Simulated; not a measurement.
Input file:

```yaml
crystal:
  lattice:
    - [1.6658006755, -4.4146492914, 0.0]
    - [1.6658006755, 4.4146492914, 0.0]
    - [0.0, 0.0, 3.1981486489]
  atoms:
    - { symbol: Nb, position: [0.8546515868, 0.1453484132, 0.75] }
    - { symbol: Nb, position: [0.1453484132, 0.8546515868, 0.25] }
    - { symbol: B, position: [0.5583134157, 0.4416865843, 0.75] }
    - { symbol: B, position: [0.4416865843, 0.5583134157, 0.25] }
basis:
  ecutwfc: 500
kpoints:
  mp_grid: { grid: [14, 14, 14] }
hamiltonian:
  xc: r2scan
scf:
  occupations: { method: gaussian, width: 0.1 }
output:
  forces: true
  stress: true
  eigenvalues: true
relax:
  adjacent_minimum: "off"
  f_tol: 0.01
  max_steps: 30
  cell: { stress_tol: 0.1, fix: [volume] }
```

Run as
```bash
dft run input.yaml --threads 1 --pin off --max-ram 2560MiB --backend cpu --events-out ev --progress --plain --runs-dir out
```

These are results of DFT r2SCAN, scalar-relativistic, plane waves, PAW, not measurements.

Part of what the program printed, abridged (iterations and final results):

```
SCF iter   1: F=—  HF=-9443.708271 eV  |F-HF|=—  |Δ(HF+E_count)|=         —  Δρ=8.28e-3  dr2=2.13e-2  dr2_τ=2.22e-1  ethr=1.77e-3  ⟨swp⟩=5.5  Hψ=41439  notcnv=0
SCF iter   2: F=—  HF=-9443.740996 eV  |F-HF|=—  |Δ(HF+E_count)|=   3.27e-2  Δρ=5.09e-3  dr2=7.91e-3  dr2_τ=3.77e-4  ethr=6.67e-5  ⟨swp⟩=2.1  Hψ=17569  notcnv=0  defer=2
SCF iter   3: F=—  HF=-9443.740068 eV  |F-HF|=—  |Δ(HF+E_count)|=   9.28e-4  Δρ=5.49e-4  dr2=1.25e-4  dr2_τ=7.13e-5  ethr=2.47e-5  ⟨swp⟩=2.3  Hψ=15235  notcnv=0  defer=2
SCF iter   4: F=—  HF=-9443.740091 eV  |F-HF|=—  |Δ(HF+E_count)|=   2.22e-5  Δρ=2.16e-4  dr2=1.57e-5  dr2_τ=1.54e-6  ethr=3.91e-7  ⟨swp⟩=2.1  Hψ=13222  notcnv=0  defer=2
SCF iter   5: F=—  HF=-9443.740096 eV  |F-HF|=—  |Δ(HF+E_count)|=   5.18e-6  Δρ=3.93e-5  dr2=7.42e-7  dr2_τ=6.10e-8  ethr=4.90e-8  ⟨swp⟩=2.4  Hψ=14808  notcnv=0  defer=2
SCF iter   6: F=-9443.740096 eV  HF=-9443.740096 eV  |F-HF|=1.09e-9  |Δ(HF+E_count)|=   1.99e-7  Δρ=8.43e-6  dr2=2.37e-8  dr2_τ=1.38e-9  ethr=3.13e-10  ⟨swp⟩=6.0  Hψ=41048  notcnv=0
SCF 1 converged in 6 iterations: F = -9443.740096 eV  dr2 = 2.37e-8
relax step   1: F+E_penalty+E_count = -9443.74009590 eV  Δ(F+E_penalty+E_count) = +0.000e0 eV  max|allowed force component| = 8.447e-2 eV/Å  Δτ_max = 0.0000 Å  P = -7.643 GPa  Ω = 47.038 Å³  fix = [volume]  reactions: volume -7.643 GPa (6 SCF iters, dr2 threshold 1.00e-7 eV, accepted)
Initial density: handed on by an earlier stage of this run
Initial wavefunctions: those handed on with the density
SCF iter   1: F=—  HF=-9443.730776 eV  |F-HF|=—  |Δ(HF+E_count)|=         —  Δρ=1.30e-3  dr2=1.47e-3  dr2_τ=1.55e-2  ethr=4.84e-6  ⟨swp⟩=2.8  Hψ=52992  notcnv=0
SCF iter   2: F=—  HF=-9443.739294 eV  |F-HF|=—  |Δ(HF+E_count)|=   8.52e-3  Δρ=8.49e-4  dr2=4.43e-4  dr2_τ=8.86e-6  ethr=4.59e-6  ⟨swp⟩=2.0  Hψ=16429  notcnv=0
SCF iter   3: F=—  HF=-9443.739259 eV  |F-HF|=—  |Δ(HF+E_count)|=   3.47e-5  Δρ=2.01e-4  dr2=3.07e-5  dr2_τ=2.82e-6  ethr=1.38e-6  ⟨swp⟩=2.0  Hψ=12523  notcnv=0
SCF iter   4: F=—  HF=-9443.739256 eV  |F-HF|=—  |Δ(HF+E_count)|=   3.10e-6  Δρ=1.02e-4  dr2=6.89e-6  dr2_τ=3.27e-7  ethr=9.60e-8  ⟨swp⟩=2.4  Hψ=14673  notcnv=0
SCF iter   5: F=—  HF=-9443.739255 eV  |F-HF|=—  |Δ(HF+E_count)|=   8.71e-7  Δρ=4.58e-5  dr2=8.78e-7  dr2_τ=6.35e-8  ethr=2.15e-8  ⟨swp⟩=2.1  Hψ=12033  notcnv=0
SCF iter   6: F=-9443.739255 eV  HF=-9443.739255 eV  |F-HF|=2.10e-9  |Δ(HF+E_count)|=   1.60e-7  Δρ=1.32e-5  dr2=7.03e-8  dr2_τ=4.45e-9  ethr=1.25e-9  ⟨swp⟩=4.9  Hψ=36072  notcnv=0
SCF 2 converged in 6 iterations: F = -9443.739255 eV  dr2 = 7.03e-8
relax step   2: F+E_penalty+E_count = -9443.73925526 eV  Δ(F+E_penalty+E_count) = +8.406e-4 eV  max|allowed force component| = 1.557e-1 eV/Å  Δτ_max = 0.0096 Å  P = -7.430 GPa  Ω = 47.038 Å³  fix = [volume]  (6 SCF iters, dr2 threshold 4.00e-7 eV, rejected (line search))
SCF iter   1: F=—  HF=-9443.736851 eV  |F-HF|=—  |Δ(HF+E_count)|=         —  Δρ=8.35e-4  dr2=5.43e-4  dr2_τ=6.48e-3  ethr=1.75e-6  ⟨swp⟩=2.3  Hψ=53056  notcnv=0
SCF iter   2: F=—  HF=-9443.740440 eV  |F-HF|=—  |Δ(HF+E_count)|=   3.59e-3  Δρ=5.47e-4  dr2=1.64e-4  dr2_τ=3.92e-6  ethr=1.70e-6  ⟨swp⟩=2.0  Hψ=16431  notcnv=0
SCF iter   3: F=—  HF=-9443.740434 eV  |F-HF|=—  |Δ(HF+E_count)|=   6.27e-6  Δρ=1.30e-4  dr2=1.24e-5  dr2_τ=1.29e-6  ethr=5.12e-7  ⟨swp⟩=2.0  Hψ=12454  notcnv=0
SCF iter   4: F=—  HF=-9443.740433 eV  |F-HF|=—  |Δ(HF+E_count)|=   5.15e-7  Δρ=6.74e-5  dr2=2.94e-6  dr2_τ=1.41e-7  ethr=3.88e-8  ⟨swp⟩=2.3  Hψ=14947  notcnv=0
SCF iter   5: F=—  HF=-9443.740433 eV  |F-HF|=—  |Δ(HF+E_count)|=   2.73e-7  Δρ=3.16e-5  dr2=4.23e-7  dr2_τ=2.78e-8  ethr=9.20e-9  ⟨swp⟩=2.2  Hψ=11980  notcnv=0
SCF iter   6: F=—  HF=-9443.740433 eV  |F-HF|=—  |Δ(HF+E_count)|=   6.41e-8  Δρ=9.58e-6  dr2=3.85e-8  dr2_τ=2.21e-9  ethr=1.32e-9  ⟨swp⟩=2.3  Hψ=12726  notcnv=0
SCF iter   7: F=—  HF=-9443.740433 eV  |F-HF|=—  |Δ(HF+E_count)|=   8.79e-9  Δρ=1.70e-6  dr2=1.02e-9  dr2_τ=8.39e-11  ethr=1.20e-10  ⟨swp⟩=2.0  Hψ=12928  notcnv=0
SCF iter   8: F=-9443.740433 eV  HF=-9443.740433 eV  |F-HF|=1.09e-11  |Δ(HF+E_count)|=  4.57e-10  Δρ=6.41e-7  dr2=1.58e-10  dr2_τ=9.37e-12  ethr=1.00e-12  ⟨swp⟩=4.1  Hψ=32668  notcnv=0
SCF 3 converged in 8 iterations: F = -9443.740433 eV  dr2 = 1.58e-10
relax step   3: F+E_penalty+E_count = -9443.74043324 eV  Δ(F+E_penalty+E_count) = -3.373e-4 eV  max|allowed force component| = 2.121e-2 eV/Å  Δτ_max = 0.0034 Å  P = -7.566 GPa  Ω = 47.038 Å³  energy of the carried Pulay correction = +4.092e-17 eV  fix = [volume]  reactions: volume -7.566 GPa (8 SCF iters, accepted)
SCF iter   1: F=—  HF=-9443.740464 eV  |F-HF|=—  |Δ(HF+E_count)|=         —  Δρ=9.56e-5  dr2=7.63e-6  dr2_τ=3.65e-6  ethr=2.49e-8  ⟨swp⟩=2.8  Hψ=53228  notcnv=0
SCF iter   2: F=—  HF=-9443.740464 eV  |F-HF|=—  |Δ(HF+E_count)|=   2.14e-7  Δρ=5.80e-5  dr2=2.73e-6  dr2_τ=2.47e-8  ethr=2.38e-8  ⟨swp⟩=2.3  Hψ=12406  notcnv=0
SCF iter   3: F=—  HF=-9443.740464 eV  |F-HF|=—  |Δ(HF+E_count)|=   7.07e-7  Δρ=8.44e-6  dr2=5.13e-8  dr2_τ=1.01e-8  ethr=8.54e-9  ⟨swp⟩=2.0  Hψ=12589  notcnv=0
SCF iter   4: F=-9443.740464 eV  HF=-9443.740464 eV  |F-HF|=5.64e-11  |Δ(HF+E_count)|=   4.99e-9  Δρ=2.39e-6  dr2=2.66e-9  dr2_τ=1.92e-10  ethr=8.79e-11  ⟨swp⟩=4.0  Hψ=29515  notcnv=0
SCF 4 converged in 4 iterations: F = -9443.740464 eV  dr2 = 2.66e-9
relax step   4: F+E_penalty+E_count = -9443.74046352 eV  Δ(F+E_penalty+E_count) = -3.028e-5 eV  max|allowed force component| = 1.219e-2 eV/Å  Δτ_max = 0.0008 Å  P = -7.558 GPa  Ω = 47.038 Å³  energy of the carried Pulay correction = +1.309e-16 eV  fix = [volume]  reactions: volume -7.558 GPa (4 SCF iters, dr2 threshold 2.81e-8 eV, accepted)
SCF iter   1: F=—  HF=-9443.740479 eV  |F-HF|=—  |Δ(HF+E_count)|=         —  Δρ=1.33e-4  dr2=1.29e-5  dr2_τ=9.59e-6  ethr=4.23e-8  ⟨swp⟩=3.0  Hψ=53841  notcnv=0
SCF iter   2: F=—  HF=-9443.740481 eV  |F-HF|=—  |Δ(HF+E_count)|=   1.73e-6  Δρ=8.19e-5  dr2=4.73e-6  dr2_τ=5.26e-8  ethr=4.03e-8  ⟨swp⟩=2.3  Hψ=11799  notcnv=0
SCF iter   3: F=—  HF=-9443.740479 eV  |F-HF|=—  |Δ(HF+E_count)|=   1.78e-6  Δρ=1.15e-5  dr2=8.83e-8  dr2_τ=2.20e-8  ethr=1.48e-8  ⟨swp⟩=2.0  Hψ=12433  notcnv=0
SCF iter   4: F=-9443.740479 eV  HF=-9443.740479 eV  |F-HF|=1.74e-9  |Δ(HF+E_count)|=   7.76e-9  Δρ=3.33e-6  dr2=3.04e-9  dr2_τ=1.95e-10  ethr=2.90e-11  ⟨swp⟩=5.0  Hψ=32256  notcnv=0
SCF 5 converged in 4 iterations: F = -9443.740479 eV  dr2 = 3.04e-9
relax step   5: F+E_penalty+E_count = -9443.74047938 eV  Δ(F+E_penalty+E_count) = -1.585e-5 eV  max|allowed force component| = 7.267e-4 eV/Å  Δτ_max = 0.0013 Å  P = -7.550 GPa  Ω = 47.038 Å³  energy of the carried Pulay correction = +3.192e-16 eV  fix = [volume]  reactions: volume -7.550 GPa (4 SCF iters, dr2 threshold 9.29e-9 eV, accepted)
Initial wavefunctions: pseudopotential atomic-orbital guess (no wavefunctions were taken with the density)
SCF iter   1: F=—  HF=-9443.740480 eV  |F-HF|=—  |Δ(HF+E_count)|=         —  Δρ=5.76e-6  dr2=3.43e-9  dr2_τ=2.53e-9  ethr=2.82e-8  ⟨swp⟩=3.7  Hψ=69428  notcnv=0
SCF iter   2: F=—  HF=-9443.740481 eV  |F-HF|=—  |Δ(HF+E_count)|=   1.46e-7  Δρ=3.26e-6  dr2=1.60e-9  dr2_τ=6.03e-10  ethr=1.07e-11  ⟨swp⟩=2.5  Hψ=15460  notcnv=0
SCF iter   3: F=-9443.740481 eV  HF=-9443.740481 eV  |F-HF|=1.46e-10  |Δ(HF+E_count)|=   9.28e-9  Δρ=4.47e-7  dr2=4.92e-11  dr2_τ=2.39e-11  ethr=1.00e-12  ⟨swp⟩=3.8  Hψ=42508  notcnv=0
SCF 6 converged in 3 iterations: F = -9443.740481 eV  dr2 = 4.92e-11
SCF converged after 3 iterations
Free energy (F): -9443.740481 eV
Harris-Foulkes:  -9443.740481 eV  (|F-HF|=1.46e-10)
Internal energy: -9443.735800 eV  (E = F + TS)
E sigma→0 (E₀):  -9443.738140 eV
Entropy (-TS):   -0.004681 eV (-1.170 meV/atom)
Fermi energy:    17.259611 eV
--- Per-component energies (eV) ---
  E_band       = -130.550152
  E_kinetic    = 882.016662
  E_local      = -1427.687872  (includes V_loc(G=0)·N_el)
  E_nonlocal   = 256.716133
  E_hartree    = 451.171716
  E_xc         = -403.336955
  E_vxc        = -557.145104  (∫ρ·V_xc dr)
  E_paw        = -6339.192535  (= ΣΔE_a)
  E_vpaw       = -220.079721  (= ΣTr[D̂ρ^β])
  E_aug_tail   = 0.000006  (compensation charges beyond the density's cutoff)
  E_vtau       = 33.286354  (kinetic-family band-sum trace: ∫τ·v_τ [+ j·A + Jᵃ·Aᵃ] dr)
  E_ewald      = -2863.001210
  E_core_change = -0.421746  (= ΣΔE_core)
  E_smearing   = -0.004681  (= −TS)
--- Forces (eV/Å), atoms counted from 1 ---
  atom   1  Nb     0.00000000     0.00073761     0.00000000
  atom   2  Nb     0.00000000    -0.00073761     0.00000000
  atom   3  B      0.00000000    -0.00016939     0.00000000
  atom   4  B      0.00000000     0.00016939     0.00000000
--- Stress (GPa, compression-positive) ---
       -7.538136       0.000000       0.000000
        0.000000      -7.564062       0.000000
        0.000000       0.000000      -7.547931
  P = ⅓ Tr σ = -7.5500 GPa (-75.500 kbar)
--- Band table (eV; the first three rows and the last of 456) ---
  k-point 0: bands = ["-39.5601", "-39.3401", "-15.3218", "-14.8770", "-14.8378", "-14.6258", "-14.4138", "-14.4027", "5.0020", "10.1323", "13.6549", "13.9037", "14.1326", "14.2379", "16.3047", "17.4211", "17.9605", "18.6864", "19.6920", "19.7981"]
  k-point 1: bands = ["-39.5558", "-39.3413", "-15.3095", "-14.8716", "-14.8538", "-14.6266", "-14.4283", "-14.4218", "5.0792", "10.2005", "13.3230", "13.8606", "14.2040", "14.4463", "16.2105", "17.1882", "17.9539", "18.7619", "19.6054", "19.8237"]
  k-point 2: bands = ["-39.5433", "-39.3449", "-15.2737", "-14.8973", "-14.8561", "-14.6294", "-14.5002", "-14.4466", "5.3059", "10.3853", "12.6906", "13.7489", "14.4010", "14.7519", "15.9309", "16.5920", "17.9822", "18.9774", "19.5578", "19.9045"]
  k-point 455: bands = ["-39.4177", "-39.4177", "-15.3713", "-15.3713", "-14.7072", "-14.7072", "-14.4669", "-14.4669", "8.2723", "8.2723", "13.1207", "13.1207", "14.8284", "14.8284", "15.8253", "15.8253", "17.4785", "17.4785", "18.4212", "18.4212"]
--- Relaxed structure (5 steps of the walk, 4 accepted, 1 SCFs on fresh bases) ---
  F+E_penalty+E_count = -9443.74048059 eV   max|allowed force component| = 7.376e-4 eV/Å   (the final SCF, on the basis selected at the relaxed cell)
  cell:  # Å, volume = 47.0379 Å³
    - [1.66624365, -4.41613459, 0.0]
    - [1.66624365, 4.41613459, 0.0]
    - [0.0, 0.0, 3.19622303]
  atoms:
    - { symbol: Nb, position: [0.85502522, 0.14497477, 0.74999999] }
    - { symbol: Nb, position: [0.14497477, 0.85502522, 0.24999999] }
    - { symbol: B, position: [0.55798016, 0.44201983, 0.74999999] }
    - { symbol: B, position: [0.44201983, 0.55798016, 0.24999999] }
```

The relaxation met its thresholds.

It took 2.1 min on 1 thread of Intel(R) Xeon(R) 6975P-C (Granite Rapids), on a shared host, peak memory 0.88 GiB.